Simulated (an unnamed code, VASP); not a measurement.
## Cross-check of Al35PtN35 (V_N-Pt_Al) between VASP and the unnamed code

Wanted: the spread between two codes on one cell, functional and k mesh. Of the first pair: The structure shown is the start of the unnamed-code relaxation below; VASP solves that cell, so the two are compared at the walk's first step.

Main program and level: unnamed code; plane waves, with VASP 6.6.1 beside it; r2SCAN.

### 1. Starting point

The cell holds 71 atoms: 35 Al, 35 N and 1 Pt. Cell: a = 9.320 Å, b = 9.320 Å, c = 9.956 Å, α = 90.0°, β = 90.0°, γ = 120.0°. It derives from AlN (AlN (P6_3mc)). Nearest the centre at fractional (0.667, 0.500, 0.470): Pt71 at 0.98 Å, N63 at 2.35 Å, Al14 at 2.37 Å, Al17 at 2.38 Å, Al18 at 2.41 Å, N66 at 2.41 Å, N67 at 2.41 Å, Al19 at 2.88 Å. The cell carries charge +3.

As a file:

```cif
data_structure
_symmetry_space_group_name_H-M 'P 1'
_symmetry_Int_Tables_number 1
_cell_length_a 9.3196
_cell_length_b 9.3196
_cell_length_c 9.9565
_cell_angle_alpha 90.000
_cell_angle_beta 90.000
_cell_angle_gamma 120.000
_cell_volume 748.91
loop_
_atom_site_label
_atom_site_type_symbol
_atom_site_fract_x
_atom_site_fract_y
_atom_site_fract_z
_atom_site_occupancy
Al1 Al 0.21972 0.10720 0.25346 1
Al2 Al 0.10788 0.22517 0.49990 1
Al3 Al 0.21926 0.11328 0.75240 1
Al4 Al 0.11729 0.22531 0.99924 1
Al5 Al 0.22226 0.44933 0.24747 1
Al6 Al 0.11557 0.56046 0.50203 1
Al7 Al 0.22301 0.44402 0.74468 1
Al8 Al 0.11253 0.56074 0.00212 1
Al9 Al 0.22757 0.78236 0.24781 1
Al10 Al 0.10893 0.89043 0.49560 1
Al11 Al 0.22244 0.77262 0.74868 1
Al12 Al 0.11266 0.89208 0.00390 1
Al13 Al 0.56049 0.11568 0.24729 1
Al14 Al 0.44298 0.22668 0.49914 1
Al15 Al 0.55123 0.11154 0.74695 1
Al16 Al 0.44067 0.21789 0.00286 1
Al17 Al 0.55242 0.44751 0.24947 1
Al18 Al 0.44616 0.56156 0.49928 1
Al19 Al 0.55605 0.44686 0.74503 1
Al20 Al 0.44660 0.55857 0.99526 1
Al21 Al 0.55095 0.77224 0.25106 1
Al22 Al 0.44737 0.89495 0.50064 1
Al23 Al 0.55948 0.77711 0.74659 1
Al24 Al 0.44062 0.88320 0.99784 1
Al25 Al 0.89003 0.10895 0.24538 1
Al26 Al 0.78077 0.22828 0.50064 1
Al27 Al 0.88384 0.10568 0.74855 1
Al28 Al 0.77867 0.21747 0.00061 1
Al29 Al 0.89356 0.44962 0.24764 1
Al30 Al 0.88428 0.43906 0.75132 1
Al31 Al 0.78008 0.56141 0.99807 1
Al32 Al 0.88597 0.78011 0.24695 1
Al33 Al 0.77503 0.89064 0.49618 1
Al34 Al 0.88331 0.77627 0.74779 1
Al35 Al 0.78394 0.89245 0.99992 1
N36 N 0.22003 0.11487 0.44157 1
N37 N 0.10863 0.22468 0.18737 1
N38 N 0.21786 0.10516 0.94091 1
N39 N 0.11568 0.22269 0.68746 1
N40 N 0.22518 0.44692 0.44471 1
N41 N 0.11598 0.56026 0.19267 1
N42 N 0.21824 0.44060 0.93697 1
N43 N 0.10802 0.54956 0.69166 1
N44 N 0.21626 0.77565 0.44149 1
N45 N 0.11491 0.89445 0.18841 1
N46 N 0.22323 0.77511 0.94436 1
N47 N 0.11702 0.89093 0.69165 1
N48 N 0.55955 0.11234 0.44417 1
N49 N 0.44774 0.22729 0.19319 1
N50 N 0.55458 0.10534 0.94076 1
N51 N 0.44459 0.22443 0.68579 1
N52 N 0.43987 0.55431 0.19365 1
N53 N 0.55715 0.44139 0.94365 1
N54 N 0.44027 0.55478 0.69390 1
N55 N 0.55544 0.78204 0.43743 1
N56 N 0.44959 0.88937 0.18839 1
N57 N 0.56023 0.77959 0.94366 1
N58 N 0.44775 0.88827 0.68672 1
N59 N 0.88574 0.10584 0.43780 1
N60 N 0.77733 0.21670 0.18971 1
N61 N 0.88925 0.11059 0.93543 1
N62 N 0.77278 0.22236 0.68874 1
N63 N 0.88461 0.44362 0.44381 1
N64 N 0.77761 0.55055 0.19239 1
N65 N 0.89177 0.44859 0.93675 1
N66 N 0.77648 0.55539 0.69529 1
N67 N 0.88867 0.78194 0.44342 1
N68 N 0.77239 0.88490 0.19256 1
N69 N 0.89189 0.78252 0.93722 1
N70 N 0.77364 0.88314 0.68894 1
Pt71 Pt 0.78245 0.56140 0.49988 1
```

### 2. The unnamed code: relaxation, r2SCAN

The unnamed code runs on its PAW soft_1 files.

The two programs are compared at the cell with which this relaxation starts, whose forces are those of its first step.

input.yaml reads:

```yaml
crystal:
  lattice:
    - [9.31956554, 9.0e-08, 0.0]
    - [-4.65978284, 8.07098046, 0.0]
    - [0.0, 0.0, 9.95647772]
  atoms:
    - { symbol: Al, position: [0.22222222, 0.11111111, 0.24960167] }
    - { symbol: Al, position: [0.11111111, 0.22222222, 0.49960167] }
    - { symbol: "N", position: [0.22222222, 0.11111111, 0.44039833] }
    - { symbol: "N", position: [0.11111111, 0.22222222, 0.19039833] }
    - { symbol: Al, position: [0.22222222, 0.11111111, 0.74960167] }
    - { symbol: Al, position: [0.11111111, 0.22222222, 0.99960167] }
    - { symbol: "N", position: [0.22222222, 0.11111111, 0.94039833] }
    - { symbol: "N", position: [0.11111111, 0.22222222, 0.69039833] }
    - { symbol: Al, position: [0.22222222, 0.44444444, 0.24960167] }
    - { symbol: Al, position: [0.11111111, 0.55555556, 0.49960167] }
    - { symbol: "N", position: [0.22222222, 0.44444444, 0.44039833] }
    - { symbol: "N", position: [0.11111111, 0.55555556, 0.19039833] }
    - { symbol: Al, position: [0.22222222, 0.44444444, 0.74960167] }
    - { symbol: Al, position: [0.11111111, 0.55555556, 0.99960167] }
    - { symbol: "N", position: [0.22222222, 0.44444444, 0.94039833] }
    - { symbol: "N", position: [0.11111111, 0.55555556, 0.69039833] }
    - { symbol: Al, position: [0.22222222, 0.77777778, 0.24960167] }
    - { symbol: Al, position: [0.11111111, 0.88888889, 0.49960167] }
    - { symbol: "N", position: [0.22222222, 0.77777778, 0.44039833] }
    - { symbol: "N", position: [0.11111111, 0.88888889, 0.19039833] }
    - { symbol: Al, position: [0.22222222, 0.77777778, 0.74960167] }
    - { symbol: Al, position: [0.11111111, 0.88888889, 0.99960167] }
    - { symbol: "N", position: [0.22222222, 0.77777778, 0.94039833] }
    - { symbol: "N", position: [0.11111111, 0.88888889, 0.69039833] }
    - { symbol: Al, position: [0.55555556, 0.11111111, 0.24960167] }
    - { symbol: Al, position: [0.44444444, 0.22222222, 0.49960167] }
    - { symbol: "N", position: [0.55555556, 0.11111111, 0.44039833] }
    - { symbol: "N", position: [0.44444444, 0.22222222, 0.19039833] }
    - { symbol: Al, position: [0.55555556, 0.11111111, 0.74960167] }
    - { symbol: Al, position: [0.44444444, 0.22222222, 0.99960167] }
    - { symbol: "N", position: [0.55555556, 0.11111111, 0.94039833] }
    - { symbol: "N", position: [0.44444444, 0.22222222, 0.69039833] }
    - { symbol: Al, position: [0.55555556, 0.44444444, 0.24960167] }
    - { symbol: Al, position: [0.44444444, 0.55555556, 0.49960167] }
    - { symbol: "N", position: [0.44444444, 0.55555556, 0.19039833] }
    - { symbol: Al, position: [0.55555556, 0.44444444, 0.74960167] }
    - { symbol: Al, position: [0.44444444, 0.55555556, 0.99960167] }
    - { symbol: "N", position: [0.55555556, 0.44444444, 0.94039833] }
    - { symbol: "N", position: [0.44444444, 0.55555556, 0.69039833] }
    - { symbol: Al, position: [0.55555556, 0.77777778, 0.24960167] }
    - { symbol: Al, position: [0.44444444, 0.88888889, 0.49960167] }
    - { symbol: "N", position: [0.55555556, 0.77777778, 0.44039833] }
    - { symbol: "N", position: [0.44444444, 0.88888889, 0.19039833] }
    - { symbol: Al, position: [0.55555556, 0.77777778, 0.74960167] }
    - { symbol: Al, position: [0.44444444, 0.88888889, 0.99960167] }
    - { symbol: "N", position: [0.55555556, 0.77777778, 0.94039833] }
    - { symbol: "N", position: [0.44444444, 0.88888889, 0.69039833] }
    - { symbol: Al, position: [0.88888889, 0.11111111, 0.24960167] }
    - { symbol: Al, position: [0.77777778, 0.22222222, 0.49960167] }
    - { symbol: "N", position: [0.88888889, 0.11111111, 0.44039833] }
    - { symbol: "N", position: [0.77777778, 0.22222222, 0.19039833] }
    - { symbol: Al, position: [0.88888889, 0.11111111, 0.74960167] }
    - { symbol: Al, position: [0.77777778, 0.22222222, 0.99960167] }
    - { symbol: "N", position: [0.88888889, 0.11111111, 0.94039833] }
    - { symbol: "N", position: [0.77777778, 0.22222222, 0.69039833] }
    - { symbol: Al, position: [0.88888889, 0.44444444, 0.24960167] }
    - { symbol: Pt, position: [0.77777778, 0.55555556, 0.49960167] }
    - { symbol: "N", position: [0.88888889, 0.44444444, 0.44039833] }
    - { symbol: "N", position: [0.77777778, 0.55555556, 0.19039833] }
    - { symbol: Al, position: [0.88888889, 0.44444444, 0.74960167] }
    - { symbol: Al, position: [0.77777778, 0.55555556, 0.99960167] }
    - { symbol: "N", position: [0.88888889, 0.44444444, 0.94039833] }
    - { symbol: "N", position: [0.77777778, 0.55555556, 0.69039833] }
    - { symbol: Al, position: [0.88888889, 0.77777778, 0.24960167] }
    - { symbol: Al, position: [0.77777778, 0.88888889, 0.49960167] }
    - { symbol: "N", position: [0.88888889, 0.77777778, 0.44039833] }
    - { symbol: "N", position: [0.77777778, 0.88888889, 0.19039833] }
    - { symbol: Al, position: [0.88888889, 0.77777778, 0.74960167] }
    - { symbol: Al, position: [0.77777778, 0.88888889, 0.99960167] }
    - { symbol: "N", position: [0.88888889, 0.77777778, 0.94039833] }
    - { symbol: "N", position: [0.77777778, 0.88888889, 0.69039833] }
  host:
    repeats: [3, 3, 2]
    atoms:
      - { symbol: Al, position: [0.66666667, 0.33333333, 0.49920333] }
      - { symbol: Al, position: [0.33333333, 0.66666667, 0.99920333] }
      - { symbol: "N", position: [0.66666667, 0.33333333, 0.88079667] }
      - { symbol: "N", position: [0.33333333, 0.66666667, 0.38079667] }
total_charge: 3
basis:
  ecutwfc: 500
  xc_grid: 2
hamiltonian:
  xc: r2scan
  pseudopotentials: { kind: paw, paw: { folder: soft_1 } }
kpoints:
  mp_grid: { grid: [1, 1, 1], shift: [0.25, 0.25, 0.25] }
magnetization:
  spin_polarized: true
  initial_magnetization: 1
  spin_locking: { lock_magnetization: hard }
scf:
  occupations: { method: fixed }
  max_iter: 60
output:
  forces: true
  charged_corrections:
    epsilon: [4.49, 4.49, 4.72]
    static_epsilon: [8.15, 8.15, 9.65]
    defect_position: [0.666667, 0.5, 0.47]
relax:
  f_tol: 0.02
  max_steps: 80
  random_displacement: { amplitude: 0.05, seed: 6486 }
checkpoint:
  write: "../qp3_M1.relax.run"
  compress: false
  write_wavefunctions: true
  write_every: 100000
```

Launch:

```sh
> dft run input.yaml --threads 4 --pin off --max-ram 15073MiB --backend cpu --events-out ev --progress --plain --runs-dir out
```

Numbers of over 12 decimals in the logs are rounded to 6 here.

Log:

```text
Warning: This run holds its total moment fixed (magnetization.spin_locking.lock_magnetization: hard) and mixes its density by anderson or broyden (scf.mixing.algorithm, typed or taken by auto). Slabs with a fixed moment have converged under broyden above another state at the same moment, at the default mixing steps and at smaller ones, and under scf.lower_state_search: standard, light or off a state that such a mixer [...]
Engine: dft, aarch64-unknown-linux-gnu
Pseudopotentials: kind: paw
Pseudopotential: Al, paw, valence charge 3, recommended cutoff 500 eV (meta_gga), soft_1/Al.paw
Pseudopotential: N, paw, valence charge 5, recommended cutoff 500 eV (meta_gga), soft_1/N.paw
Pseudopotential: Pt, paw, valence charge 18, recommended cutoff 500 eV (meta_gga), soft_1/Pt.paw
Functional definition: r2SCAN
  parameter k0 = 0.174
  parameter k1 = 0.065
  parameter a1 = 4.9479
  exchange = r2scan_x(k0 = k0, k1 = k1, a1 = a1)
  correlation = r2scan_c
Crystal: 71 atoms, lattice volume = 748.907 Å³
Basis set: ecut = 500 eV, 18913 PW (Γ), exchange–correlation on 144×144×150 points (8 copies of the dense FFT grid, shifted against one another)
Bands: 219, of which v1, the nominal top of the filled ones, is band 148 counted from 1 (147 counted from 0)
Symmetry: 1 space group operations
k-points: 1
Non-local potential: Al, projectors of the file, l = 0: 2, l = 1: 2, l = 2: 1
Non-local potential: N, projectors of the file, l = 0: 2, l = 1: 2, l = 2: 1
Non-local potential: Pt, projectors of the file, l = 0: 3, l = 1: 2, l = 2: 2, l = 3: 1
PAW form: soft (Blöchl's): semilocal exchange-correlation on the pseudo side does not see the compensation charge
PAW frozen core: Al, regenerated for the run's functional (the file was generated under x = pbe(κ = 0.804, μ = 0.219515), c = pbe(β = 0.066725))
PAW frozen core: N, regenerated for the run's functional (the file was generated under x = pbe(κ = 0.804, μ = 0.219515), c = pbe(β = 0.066725))
PAW frozen core: Pt, regenerated for the run's functional (the file was generated under x = pbe(κ = 0.804, μ = 0.219515), c = pbe(β = 0.066725))
PAW one-centre angular grid: Al, 302 points (default); XC on 160 Gauss nodes
PAW one-centre angular grid: N, 302 points (default); XC on 160 Gauss nodes
PAW one-centre angular grid: Pt, 590 points (default); XC on 160 Gauss nodes
Initial density: superposition of atomic densities (chi_scale 0.1, normalization cell, long waves kept (reshape's long-wave potential 0.20 eV rms))
Starting moments: Σ|m| = 1 μB on 71 of 71 sites
Initial wavefunctions: pseudopotential atomic-orbital guess
Functional: x = r2scan, c = r2scan; τ floored in thin density (d = 2e-4 eV/Å³)
SCF iter   1: F=—  HF=-45097.373963 eV  |F-HF|=—  |Δ(HF+E_count)|=         —  Δρ=7.34e-2 (↑7.22e-2 ↓7.34e-2)  dr2=2.02e2  dr2_τ=5.22e0  dr2_m=9.13e-2  M=1.000 μB ∫|m|=1.010 μB  β_m=1.20  ethr=3.10e-3  ⟨swp⟩=5.0  Hψ=1364  notcnv=0  defer=138
preconditioner: auto → Resta (q_TF=auto, 2.336 Å⁻¹)  ε∞=3.3  [insulator: Δε(μ)=0.174 eV  Ē_g=15.013 eV  n_scr=162 (ndim 8)  ℏωp=23.0 eV  f_vac=0.000  ε∞_Penn≈3.3]
spin=Collinear: Resta preconditioning applied to the charge; magnetization (m = ρ↑ − ρ↓) channel mixes plain (no charge-response kernel on spin).
SCF iter   2: F=—  HF=-45056.413980 eV  |F-HF|=—  |Δ(HF+E_count)|=    4.10e1  Δρ=3.65e-2 (↑3.65e-2 ↓3.61e-2)  dr2=5.01e1  dr2_τ=5.92e-1  dr2_m=5.49e-2  M=1.000 μB ∫|m|=1.093 μB  β_m=1.20  ethr=3.10e-3  ⟨swp⟩=3.0  Hψ=753  notcnv=0  defer=139  κ⁻¹=1.0e0(r=1)
SCF iter   3: F=—  HF=-45050.586297 eV  |F-HF|=—  |Δ(HF+E_count)|=    5.83e0  Δρ=1.85e-2 (↑1.83e-2 ↓1.85e-2)  dr2=7.26e0  dr2_τ=8.97e-2  dr2_m=1.22e-2  M=1.000 μB ∫|m|=1.145 μB  β_m=1.20  ethr=3.10e-3  ⟨swp⟩=2.5  Hψ=746  notcnv=0  defer=138  κ⁻¹=8.7e-2(r=2)
SCF iter   4: F=—  HF=-45051.244482 eV  |F-HF|=—  |Δ(HF+E_count)|=   6.58e-1  Δρ=1.27e-2 (↑1.27e-2 ↓1.22e-2)  dr2=2.51e0  dr2_τ=3.69e-2  dr2_m=2.89e-2  M=1.000 μB ∫|m|=1.144 μB  β_m=1.20  ethr=2.46e-3  ⟨swp⟩=2.5  Hψ=493  notcnv=0  defer=138  κ⁻¹=1.1e-2(r=3)
SCF iter   5: F=—  HF=-45051.472645 eV  |F-HF|=—  |Δ(HF+E_count)|=   2.28e-1  Δρ=7.45e-3 (↑7.45e-3 ↓6.80e-3)  dr2=9.62e-1  dr2_τ=1.22e-2  dr2_m=1.01e-2  M=1.000 μB ∫|m|=1.143 μB  β_m=1.20  ethr=8.51e-4  ⟨swp⟩=2.5  Hψ=525  notcnv=0  defer=139  κ⁻¹=2.8e-3(r=4)
[...]
k-point 0 ↓: bands = [... 144 lower, 6.7867, 6.9254, 7.0721, 8.7043, 9.0028, 9.4297, 12.5225, 12.7281, ... 67 higher]
--- Relaxed structure (9 steps of the walk, 8 accepted, 0 SCFs on fresh bases) ---
  F+E_penalty+E_count = -45055.36429524 eV   max|allowed force component| = 3.071e-3 eV/Å
  atoms:
    - { symbol: Al, position: [0.222401, 0.112511, 0.248833] }
    - { symbol: Al, position: [0.111228, 0.223000, 0.501350] }
    - { symbol: N, position: [0.225823, 0.114970, 0.440655] }
    - { symbol: N, position: [0.112278, 0.223115, 0.191644] }
    - { symbol: Al, position: [0.219240, 0.111133, 0.752211] }
    - { symbol: Al, position: [0.110818, 0.222639, 1.001064] }
    - { symbol: N, position: [0.221536, 0.111674, 0.940801] }
    - { symbol: N, position: [0.111650, 0.222736, 0.690454] }
    - { symbol: Al, position: [0.222389, 0.444320, 0.248946] }
    - { symbol: Al, position: [0.112390, 0.556604, 0.501915] }
    - { symbol: N, position: [0.226016, 0.445795, 0.440550] }
    - { symbol: N, position: [0.111816, 0.555246, 0.190792] }
    - { symbol: Al, position: [0.219328, 0.442412, 0.752169] }
    - { symbol: Al, position: [0.112299, 0.556771, 0.999786] }
    - { symbol: N, position: [0.221599, 0.444689, 0.940739] }
    - { symbol: N, position: [0.112408, 0.555822, 0.690162] }
    - { symbol: Al, position: [0.221155, 0.777716, 0.248869] }
    - { symbol: Al, position: [0.112326, 0.889733, 0.502027] }
    - { symbol: N, position: [0.218499, 0.776569, 0.440328] }
    - { symbol: N, position: [0.111953, 0.890641, 0.190772] }
    - { symbol: Al, position: [0.222149, 0.778151, 0.751387] }
    - { symbol: Al, position: [0.112388, 0.889943, 0.999788] }
    - { symbol: N, position: [0.221830, 0.778328, 0.941071] }
    - { symbol: N, position: [0.112261, 0.890291, 0.690180] }
    - { symbol: Al, position: [0.556436, 0.110324, 0.247998] }
    - { symbol: Al, position: [0.432625, 0.192370, 0.511094] }
    - { symbol: N, position: [0.555458, 0.109623, 0.439608] }
    - { symbol: N, position: [0.444598, 0.220807, 0.190308] }
    - { symbol: Al, position: [0.557307, 0.109300, 0.752769] }
    - { symbol: Al, position: [0.441382, 0.215497, 0.996712] }
    - { symbol: N, position: [0.555314, 0.110263, 0.940754] }
    - { symbol: N, position: [0.445938, 0.223967, 0.693241] }
    - { symbol: Al, position: [0.555987, 0.445090, 0.200173] }
    - { symbol: Al, position: [0.433367, 0.574377, 0.510833] }
    - { symbol: N, position: [0.444695, 0.557681, 0.190255] }
    - { symbol: Al, position: [0.554363, 0.444290, 0.753555] }
    - { symbol: Al, position: [0.441462, 0.560208, 0.996722] }
    - { symbol: N, position: [0.557820, 0.446291, 0.949632] }
    - { symbol: N, position: [0.446069, 0.555773, 0.693073] }
    - { symbol: Al, position: [0.556440, 0.780466, 0.247935] }
    - { symbol: Al, position: [0.440433, 0.887315, 0.499529] }
    - { symbol: N, position: [0.555510, 0.780609, 0.439504] }
    - { symbol: N, position: [0.443377, 0.888626, 0.191430] }
    - { symbol: Al, position: [0.557376, 0.782309, 0.752677] }
    - { symbol: Al, position: [0.443254, 0.888795, 1.001073] }
    - { symbol: N, position: [0.555355, 0.779852, 0.940669] }
    - { symbol: N, position: [0.443829, 0.888776, 0.689149] }
[...]
- { symbol: N, position: [0.890437, 0.112772, 0.439685] }
[...]
- { symbol: Al, position: [0.777722, 0.221223, 0.998808] }
[...]
- { symbol: Al, position: [0.890909, 0.439588, 0.245297] }
    - { symbol: Pt, position: [0.775653, 0.555989, 0.485487] }
    - { symbol: N, position: [0.890794, 0.430296, 0.437697] }
    - { symbol: N, position: [0.782556, 0.558396, 0.198088] }
    - { symbol: Al, position: [0.892035, 0.442098, 0.749499] }
    - { symbol: Al, position: [0.786114, 0.560326, 0.997011] }
    - { symbol: N, position: [0.889110, 0.445313, 0.939713] }
    - { symbol: N, position: [0.778440, 0.556196, 0.689108] }
    - { symbol: Al, position: [0.891009, 0.785966, 0.244695] }
    - { symbol: Al, position: [0.774660, 0.895591, 0.503550] }
    - { symbol: N, position: [0.890535, 0.795648, 0.437174] }
    - { symbol: N, position: [0.776812, 0.890247, 0.188647] }
    - { symbol: Al, position: [0.891987, 0.784286, 0.749765] }
    - { symbol: Al, position: [0.777728, 0.891125, 0.998770] }
    - { symbol: N, position: [0.889190, 0.778860, 0.939940] }
    - { symbol: N, position: [0.777604, 0.890226, 0.691494] }
```

It took 4 min on 4 threads of Arm Neoverse V2, shared host; peak memory 2.7 GiB.

The column dr2 measures how far the density is from self-consistency, as an energy; F and HF (Harris–Foulkes) agree once it is small.

(Continued in part 2 of 2.)

[Lines on the potential files, build, host, timing and source positions are cut from VASP's logs without a mark.]

[Logs are printed without paths, hosts, clocks, repeated set-up lines and the standing remarks that a program may print on its own settings, such as how far it seeks lower states.]

[Hosts, paths, dates, database ids (printed as entryN), source tags and the programs' standing remarks are cut or masked in the printed files.]

[VASP runs that did not converge can be left out without a line of their own.]
